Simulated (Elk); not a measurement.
**Rb: equation of state with PBE**

Crystal: Rb.

```
CELL_PARAMETERS angstrom
-2.80250 2.80250 2.80250
2.80250 -2.80250 2.80250
2.80250 2.80250 -2.80250
ATOMIC_POSITIONS crystal
Rb 0.00000 0.00000 0.00000
```

```
Program                                   : Elk 11.2.3 (patched build)
Task                                      : equation of state
Functional                                : PBE
Potentials or basis                       : APW+lo converged
rgkmax                                    : 10
k mesh                                    : 7 × 7 × 7
Occupations                               : fermi-dirac, width 0.05 eV
Spin                                      : no spin polarisation
Local orbitals added to the species files : ["Rb d"]
Muffin-tin radii                          : Rb 2.6 bohr
gmaxvr                                    : 20
lmaxapw                                   : 10
lmaxo                                     : 8
nrmtscf                                   : 1.5
nxlo                                      : 2
lorbcnd                                   : yes
nempty                                    : 8
epspot                                    : 1e-06
epsengy                                   : 1e-05
maxscl                                    : 120
tforce                                    : yes
```

| Quantity | Value |
| --- | --- |
| Equilibrium volume | 90.89 Å³/atom |
| Bulk modulus | 2.8 GPa |
| Pressure derivative of the bulk modulus | 3.7 |

Energy against volume, from the lowest point:
```
volume (Å³/atom)  energy (meV/atom)
          82.761               7.27
          84.522               4.30
          86.283               2.16
          88.043               0.77
          89.804               0.07
          91.565               0.00
          93.326               0.50
```

All runs of the series together: 4.8 min on 4 threads of Intel(R) Xeon(R) Processor @ 2.50GHz (Skylake/Cascade Lake) (shared host).

PBE usually gives volumes a little too large and moduli too small. Zero-point motion and thermal expansion aren't in these numbers.
